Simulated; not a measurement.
# TlBr2: competing structures

Level of theory: DFT PBE, scalar-relativistic, plane waves, PAW. Settings: cutoff 420 eV, Γ-centred meshes no coarser than 0.19 Å⁻¹ for metals and 0.3 Å⁻¹ for insulators (2π included), Gaussian smearing.

These are static lattice energies at zero pressure. The comparison covers the computed candidates alone. The k mesh leaves about 4 meV/atom of noise in metals. Weakly bound directions are ill-defined at this level, which has no dispersion term (TlBr2 I4/mmm). Spin–orbit coupling is left out. No run is spin-polarised.

```json
{"#": "1", "started from": "database cell", "space group": "Pnna (No. 52)", "atoms": "24", "V (Å³/atom)": "40.3", "ΔE (meV/atom)": "0", "gap on mesh (eV)": "1.82"}
{"#": "2", "started from": "CaCl2 type, changed", "space group": "P4_2/mnm (No. 136)", "atoms": "6", "V (Å³/atom)": "37.5", "ΔE (meV/atom)": "109", "gap on mesh (eV)": "0.00"}
{"#": "3", "started from": "fluorite type", "space group": "Fm-3m (No. 225)", "atoms": "3", "V (Å³/atom)": "34.1", "ΔE (meV/atom)": "240", "gap on mesh (eV)": "0.00"}
{"#": "4", "started from": "MoSi2 (C11b) type, changed", "space group": "I4/mmm (No. 139)", "atoms": "3", "V (Å³/atom)": "32.5", "ΔE (meV/atom)": "256", "gap on mesh (eV)": "0.00"}
```

The lowest structure: Space group Pnna (No. 52), orthorhombic, a = 8.147 Å, b = 10.888 Å, c = 10.914 Å. Around Tl on Wyckoff site d (4 atoms of the primitive cell) lie 8 Br at 3.50–3.58 Å; Tl on Wyckoff site c (4 atoms of the primitive cell) is coordinated by 4 Br at 2.63–2.64 Å; Br on Wyckoff site e (8 atoms of the primitive cell) is coordinated by 1 Tl at 2.63 Å; Br on Wyckoff site e (8 atoms of the primitive cell) is coordinated by 1 Tl at 2.64 Å. Its energy against the elements is -0.649 eV/atom. The zero of energy is the lowest elemental structures computed at the same level; no fitted shifts are applied.

```cif
data_structure
_symmetry_space_group_name_H-M 'Pnna'
_symmetry_Int_Tables_number 52
_cell_length_a 8.1472
_cell_length_b 10.8876
_cell_length_c 10.9137
_cell_angle_alpha 90.000
_cell_angle_beta 90.000
_cell_angle_gamma 90.000
_cell_volume 968.08
loop_
_atom_site_label
_atom_site_type_symbol
_atom_site_symmetry_multiplicity
_atom_site_Wyckoff_symbol
_atom_site_fract_x
_atom_site_fract_y
_atom_site_fract_z
_atom_site_occupancy
Tl1 Tl 4 d 0.67806 0.25000 0.25000 1
Tl2 Tl 4 c 0.25000 0.00000 0.17772 1
Br1 Br 8 e 0.34565 0.18982 0.04768 1
Br2 Br 8 e 0.99047 0.03949 0.31679 1
```

The second: Space group P4_2/mnm (No. 136), tetragonal, a = 7.051 Å, c = 4.523 Å. Around Tl lie 6 Br at 2.97–3.03 Å; around Br lie 3 Tl at 2.97–3.03 Å.

Time and hardware: 8 of the runs behind this (inputs of 2 to 24 atoms) took 4.9 s to 3.3 min of wall time each (median 11 s), on 1 to 4 threads of various Arm Neoverse and Intel Xeon processors (where recorded). Launch command of the longest: `dft run input.yaml --threads 4 --pin off --max-ram 10240MiB --backend cpu --events-out ev --progress --plain --runs-dir out`. Some hosts were shared, and the program was a development build.
